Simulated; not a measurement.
# Na3Bi (P6_3/mmc): band structure with PBE

Aim: the band structure of Na3Bi with PBE.

All numbers are computed with an electronic-structure code; they aren't measurements. Logs are shortened: lines on timing, memory, paths and dates and some standing lists are left out, and cuts for length are marked.

## Step 1: The crystal as given

It takes space group P6_3/mmc (No. 194, hexagonal). The conventional cell has a = 5.448 Å, b = 5.448 Å, c = 9.655 Å, α = 90.00°, β = 90.00°, γ = 120.00°. Bi (site symmetry -6m2) has 11 Na at 3.15 to 3.53 Å as nearest neighbours. Na (site symmetry 3m) has 4 Bi at 3.22 to 3.53 Å and 7 Na at 3.22 to 3.53 Å as nearest neighbours. Around Na (site symmetry -6m2) lie 3 Bi at 3.15 Å and 6 Na at 3.53 Å.

## Step 2: Band structure, PBE

Contents of input.yaml:

```yaml
crystal:
  lattice:
    - [5.448, 0.0, 0.0]
    - [-2.724, 4.7181063998, 0.0]
    - [0.0, 0.0, 9.655]
  atoms:
    - { symbol: Bi, position: [0.6666666667, 0.3333333333, 0.75] }
    - { symbol: Bi, position: [0.3333333333, 0.6666666667, 0.25] }
    - { symbol: Na, position: [0.6666666667, 0.3333333333, 0.417] }
    - { symbol: Na, position: [0.3333333333, 0.6666666667, 0.917] }
    - { symbol: Na, position: [0.6666666667, 0.3333333333, 0.083] }
    - { symbol: Na, position: [0.3333333333, 0.6666666667, 0.583] }
    - { symbol: Na, position: [0.0, 0.0, 0.75] }
    - { symbol: Na, position: [0.0, 0.0, 0.25] }
hamiltonian:
  xc: pbe
  pseudopotentials: { kind: paw }
kpoints:
  mp_grid: { grid: [5, 5, 3] }
  band_path:
    path:
      - [[0.0, 0.0, 0.0], [0.5, 0.0, 0.0], [0.3333333333, 0.3333333333, 0.0], [0.0, 0.0, 0.0], [0.0, 0.0, 0.5], [0.5, 0.0, 0.5], [0.3333333333, 0.3333333333, 0.5], [0.0, 0.0, 0.5]]
      - [[0.5, 0.0, 0.5], [0.5, 0.0, 0.0]]
      - [[0.3333333333, 0.3333333333, 0.0], [0.3333333333, 0.3333333333, 0.5]]
    npoints: 10
scf:
  occupations: { method: fermi_dirac, width: 0.05 }
  n_extra_bands: 20
output:
  forces: true
  stress: true
  eigenvalues: true
  fatbands: false
```

Potentials or basis: built-in PAW.

Command:

```sh
dft run input.yaml --threads 4 --pin off --max-ram 11264MiB --backend cpu --events-out ev --progress --plain --runs-dir out
```

Log:

```text
Warning: RAYON_NUM_THREADS=4 ignored (pool sized by the plan → 4); use --threads N
scf.n_extra_bands = 20 over 42 filled bands (N_el = 84.0): the run solves 62 bands
Engine: dft, aarch64-unknown-linux-gnu
Pseudopotentials: kind: paw
Pseudopotential: Bi, paw, valence charge 15, recommended cutoff 420 eV (normal), Bi.paw
Pseudopotential: Na, paw, valence charge 9, recommended cutoff 420 eV (normal), Na.paw
Functional definition: PBE
  parameter kappa = 0.804
  parameter beta = 0.06672455060314922
  exchange = pbe_x(kappa = kappa, mu = beta*pi^2/3)
  correlation = pbe_c(beta = beta)
Crystal: 8 atoms, lattice volume = 248.174 Å³
Basis set: ecut = 420 eV, 4827 PW (Γ), exchange–correlation on 80×80×144 points (8 copies of the dense FFT grid, shifted against one another)
Bands: 62, of which v1, the nominal top of the filled ones, is band 42 counted from 1 (41 counted from 0)
Symmetry: 24 space group operations
Space group: P63/mmc (ITA 194), of the structure as read, at distance tolerance 6.3e-5 Å
k-points: 10 of 75
Non-local potential: Bi, projectors of the file, l = 0: 2, l = 1: 2, l = 2: 2, l = 3: 2
Non-local potential: Na, projectors of the file, l = 0: 3, l = 1: 2, l = 2: 1
PAW form: soft (Blöchl's): semilocal exchange-correlation on the pseudo side does not see the compensation charge
PAW one-centre angular grid: Bi, 590 points (default); XC on 64 Gauss nodes
PAW one-centre angular grid: Na, 110 points (default); XC on 64 Gauss nodes
Initial density: superposition of atomic densities (neutral atoms: chi_scale 0, normalization atom), corrected by the library's trained network
Initial wavefunctions: pseudopotential atomic-orbital guess
Functional: x = pbe(κ = 0.804, μ = 0.2195149727645171), c = pbe(β = 0.06672455060314922)
SCF iter   1: F=—  HF=-33714.712429 eV  |F-HF|=—  |Δ(HF+E_count)|=         —  Δρ=1.03e-3  dr2=7.58e-3  ethr=1.77e-3  ⟨swp⟩=6.9  Hψ=2673  notcnv=0  defer=86
preconditioner: auto → Resta (q_TF=auto, 2.278 Å⁻¹)  ε∞=2.2  [insulator: Δε(μ)=0.841 eV  Ē_g=8.784 eV  σ=0.050 eV  W_gap=0.82  n_scr=36 (ndim 8)  ℏωp=9.4 eV  f_vac=0.067  D(μ)=0.48/eV (n_scr^D=0)  ε∞_Penn≈2.2]
SCF iter   2: F=—  HF=-33714.706358 eV  |F-HF|=—  |Δ(HF+E_count)|=   6.07e-3  Δρ=5.78e-4  dr2=2.48e-3  ethr=9.02e-6  ⟨swp⟩=3.0  Hψ=1246  notcnv=0  defer=100
SCF iter   3: F=—  HF=-33714.706202 eV  |F-HF|=—  |Δ(HF+E_count)|=   1.56e-4  Δρ=4.22e-4  dr2=4.53e-4  ethr=2.96e-6  ⟨swp⟩=2.0  Hψ=846  notcnv=0  defer=100
SCF iter   4: F=—  HF=-33714.706007 eV  |F-HF|=—  |Δ(HF+E_count)|=   1.95e-4  Δρ=1.32e-4  dr2=5.84e-5  ethr=5.40e-7  ⟨swp⟩=2.0  Hψ=737  notcnv=0  defer=100
SCF iter   5: F=—  HF=-33714.706179 eV  |F-HF|=—  |Δ(HF+E_count)|=   1.71e-4  Δρ=3.73e-5  dr2=3.11e-6  ethr=6.95e-8  ⟨swp⟩=2.1  Hψ=856  notcnv=0  defer=100
SCF iter   6: F=—  HF=-33714.706178 eV  |F-HF|=—  |Δ(HF+E_count)|=   2.27e-7  Δρ=1.21e-5  dr2=2.54e-7  ethr=3.70e-9  ⟨swp⟩=2.0  Hψ=677  notcnv=0  defer=100
SCF iter   7: F=-33714.706178 eV  HF=-33714.706178 eV  |F-HF|=2.03e-8  |Δ(HF+E_count)|=   7.74e-8  Δρ=3.40e-6  dr2=2.00e-8  ethr=1.19e-10  ⟨swp⟩=15.5  Hψ=3929  notcnv=0
SCF 1 converged in 7 iterations: F = -33714.706178 eV  dr2 = 2.00e-8
NSCF: frozen V_eff on 93 k-points
SCF converged after 7 iterations
Free energy (F): -33714.706178 eV
Harris-Foulkes:  -33714.706178 eV  (|F-HF|=2.03e-8)
Internal energy: -33714.701213 eV  (E = F + TS)
E sigma→0 (E₀):  -33714.703696 eV
Entropy (-TS):   -0.004965 eV (-0.621 meV/atom)
Fermi energy:    4.053874 eV
--- Per-component energies (eV) ---
  E_band       = -1637.117141
  E_kinetic    = 1331.641232
  E_local      = -11705.388918  (includes V_loc(G=0)·N_el)
  E_nonlocal   = 1806.230356
  E_hartree    = 4165.255525
  E_xc         = -534.859064
  E_vxc        = -587.599266  (∫ρ·V_xc dr)
  E_paw        = -22906.751793  (= ΣΔE_a)
  E_vpaw       = -812.519838  (= ΣTr[D̂ρ^β])
  E_aug_tail   = -0.001061  (compensation charges beyond the density's cutoff)
  E_ewald      = -5870.827491
  E_smearing   = -0.004965  (= −TS)
  E_closure    = 0.000000  (closes the sum)
  Σ components = -33714.706178   (vs F -33714.706178, Δ=0.00e0)
--- Forces (eV/Å), atoms counted from 1 ---
  atom   1  Bi    -0.00000000     0.00000000     0.00000000
  atom   2  Bi     0.00000000     0.00000000     0.00000000
  atom   3  Na    -0.00000000    -0.00000000     0.01005549
  atom   4  Na     0.00000000     0.00000000     0.01005549
  atom   5  Na    -0.00000000    -0.00000000    -0.01005549
  atom   6  Na     0.00000000     0.00000000    -0.01005549
  atom   7  Na     0.00000000    -0.00000000     0.00000000
  atom   8  Na    -0.00000000     0.00000000     0.00000000
  max |Σ_I F_I| component: 1.21e-17 eV/Å
--- Stress (GPa, compression-positive) ---
        0.337111      -0.000000       0.000000
       -0.000000       0.337111       0.000000
        0.000000       0.000000       0.445344
  P = ⅓ Tr σ = 0.3732 GPa (3.732 kbar)
--- Band table (eV; the first three rows and the last of 10) ---
  k-point 0: bands = ["-48.3024", "-48.3003", "-48.3001", "-48.2980", "-48.1082", "-48.1081", "-20.2394", "-20.2358", "-20.2358", "-20.2336", "-20.2306", "-20.2306", "-20.2193", "-20.2193", "-20.2138", "-20.2138", "-20.1992", "-20.1935", "-20.0660", "-20.0648", "-20.0187", "-20.0187", "-20.0186", "-20.0186", "-17.2767", "-17.2756", "-17.2622", "-17.2622", "-17.2622", "-17.2622", "-17.2602", "-17.2602", "-17.2601", "-17.2601", "-5.5563", "-5.4241", "1.6580", "3.7494", "3.7630", "3.8034", "3.8034", "3.9788", "3.9788", "5.3319", "7.5103", "7.6221", "7.6221", "8.0903", "8.1930", "8.1930", "8.8322", "8.8322", "9.1408", "9.1408", "9.2517", "9.8641", "10.1542", "11.7907", "11.7907", "12.1253", "12.3689", "12.8176"]
  k-point 1: bands = ["-48.3021", "-48.3013", "-48.2991", "-48.2983", "-48.1081", "-48.1081", "-20.2375", "-20.2348", "-20.2348", "-20.2345", "-20.2323", "-20.2323", "-20.2176", "-20.2176", "-20.2149", "-20.2149", "-20.1984", "-20.1954", "-20.0657", "-20.0651", "-20.0187", "-20.0187", "-20.0187", "-20.0187", "-17.2764", "-17.2758", "-17.2622", "-17.2622", "-17.2622", "-17.2622", "-17.2602", "-17.2602", "-17.2601", "-17.2601", "-5.5243", "-5.4582", "1.9296", "2.6841", "3.8458", "3.8458", "3.9336", "3.9336", "4.8175", "5.3009", "7.3777", "7.6247", "7.6247", "7.6616", "7.8586", "7.8586", "9.3374", "9.3374", "9.5080", "9.8617", "9.8617", "10.3649", "10.4900", "10.5369", "10.5369", "10.8350", "11.2447", "11.2447"]
  k-point 2: bands = ["-48.3022", "-48.3005", "-48.2999", "-48.2982", "-48.1082", "-48.1081", "-20.2403", "-20.2386", "-20.2366", "-20.2313", "-20.2304", "-20.2303", "-20.2191", "-20.2188", "-20.2164", "-20.2133", "-20.1976", "-20.1933", "-20.0657", "-20.0647", "-20.0187", "-20.0186", "-20.0184", "-20.0183", "-17.2761", "-17.2753", "-17.2631", "-17.2631", "-17.2623", "-17.2623", "-17.2603", "-17.2602", "-17.2602", "-17.2601", "-5.4971", "-5.3864", "1.8813", "2.6103", "2.9046", "3.5623", "3.7174", "3.8720", "5.0799", "6.1519", "6.8849", "7.3102", "7.6056", "8.0130", "8.1069", "8.2477", "8.2852", "8.8239", "9.7838", "10.3438", "10.4240", "10.6888", "10.8150", "11.3355", "11.4013", "11.9202", "11.9515", "12.4131"]
  k-point 9: bands = ["-48.3015", "-48.3013", "-48.2991", "-48.2989", "-48.1082", "-48.1081", "-20.2406", "-20.2400", "-20.2370", "-20.2350", "-20.2299", "-20.2289", "-20.2193", "-20.2193", "-20.2153", "-20.2132", "-20.1951", "-20.1947", "-20.0650", "-20.0647", "-20.0183", "-20.0183", "-20.0179", "-20.0179", "-17.2746", "-17.2745", "-17.2646", "-17.2646", "-17.2631", "-17.2631", "-17.2605", "-17.2605", "-17.2601", "-17.2601", "-5.3404", "-5.3275", "1.8839", "2.0020", "2.6202", "2.8560", "3.2261", "3.4432", "5.5558", "6.0904", "6.4767", "7.0422", "7.5930", "7.7039", "8.9828", "9.1830", "9.4140", "9.7492", "10.0184", "10.1564", "10.8826", "11.0047", "11.9026", "12.2202", "12.7848", "12.9203", "13.0630", "13.2519"]
```

Wall time 11 s (4 threads of Arm Neoverse V1, shared host); peak memory 1 GiB.

What came out:

* Free energy: -33714.7062 eV
* Pressure: 0.4 GPa
* Largest force: 0.010 eV/Å
* Band gap on the k mesh: none (metal or under the smearing width)

Forces on the atoms (eV/Å):
```
Bi   0.000  0.000  0.000
Bi   0.000  0.000  0.000
Na   0.000  0.000  0.010
Na   0.000  0.000  0.010
Na   0.000  0.000 -0.010
Na   0.000  0.000 -0.010
Na   0.000  0.000  0.000
Na   0.000  0.000  0.000
```

Stress tensor (GPa, compression positive):
```
0.34 0.00 0.00
0.00 0.34 0.00
0.00 0.00 0.45
```

Levels at the corners of the path, in eV from the Fermi level:
```tsv
point	band 38	band 39	band 40	band 41	band 42	band 43	band 44	band 45	band 46	band 47
Γ	-0.30	-0.29	-0.25	-0.25	-0.08	-0.08	1.28	3.46	3.57	3.57
M	-2.01	-1.38	-0.82	-0.81	-0.41	1.58	1.68	1.71	3.42	3.78
K	-1.76	-1.76	-1.30	-1.02	-1.02	1.25	3.33	3.37	3.37	3.50
Γ	-0.30	-0.29	-0.25	-0.25	-0.08	-0.08	1.28	3.46	3.57	3.57
A	-1.80	-0.16	-0.16	-0.16	-0.16	1.10	1.10	3.38	3.38	3.65
L	-2.30	-0.81	-0.81	-0.63	-0.63	1.14	1.14	2.64	2.64	3.99
H	-1.96	-1.68	-1.68	-0.59	-0.59	1.99	1.99	2.22	2.22	4.33
A	-1.80	-0.16	-0.16	-0.16	-0.16	1.10	1.10	3.38	3.38	3.65
L	-2.30	-0.81	-0.81	-0.63	-0.63	1.14	1.14	2.64	2.64	3.99
M	-2.01	-1.38	-0.82	-0.81	-0.41	1.58	1.68	1.71	3.42	3.78
K	-1.76	-1.76	-1.30	-1.02	-1.02	1.25	3.33	3.37	3.37	3.50
H	-1.96	-1.68	-1.68	-0.59	-0.59	1.99	1.99	2.22	2.22	4.33
```

Caveat: spin-orbit coupling is left out, which moves the levels of the heavy elements.
